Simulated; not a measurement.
## Structures of Sb2Os: which is lowest?

Plane-wave DFT with scalar-relativistic PAW potentials, cutoff 420 eV, Γ-centred meshes chosen by cell and gap, Gaussian smearing with energies taken to zero width. Every cell was relaxed (cell and atoms) in a run of its own, within the symmetry of its start. Functional: PBE.

Relaxed structures (starts from databases or built by putting these elements on another compound's sites):
A. Pnnm, 6 atoms in the computed cell, a = 6.015 Å, b = 6.763 Å, c = 3.254 Å; sites (symmetry × multiplicity) Sb ..m × 4, Os ..2/m × 2; start: database
B. Fm-3m, 3 atoms in the computed cell, a = 6.443 Å; sites (symmetry × multiplicity) Sb -43m × 8, Os m-3m × 4; start: built
C. P4_2/mnm, 6 atoms in the computed cell, a = 6.073 Å, c = 4.120 Å; sites (symmetry × multiplicity) Sb m.2m × 4, Os m.mm × 2; start: built

Question: Rank them by energy. Could pressure change the order?

Answer:
```tsv
structure	group	E − E(lowest) (meV/atom)	V (Å³/atom)	gap on mesh (eV)
A	Pnnm	0.0	22.06	0.35
B	Fm-3m	170	22.29	0.00
C	P4_2/mnm	251	25.32	0.00
```

A is lowest, 170 meV/atom under B. The lowest is also the densest of these, so pressure wouldn't bring one of the others in at first order. Other structures may lie lower than all of these, and vibrations aren't counted.

Spin-orbit coupling is left out, which matters for the bands of heavy elements.

Cost: 3 timed runs behind this (PBE cell relaxation; inputs of 3 to 6 atoms) took 30 s to 2.4 min of wall time each, on one thread of Arm Neoverse V1 or Intel Xeon 6975P-C (Granite Rapids). Launch command: `dft run input.yaml --threads 1 --pin off --max-ram 2560MiB --backend cpu --events-out ev --progress --plain --runs-dir out`. The hosts were shared, and the program was a development build.
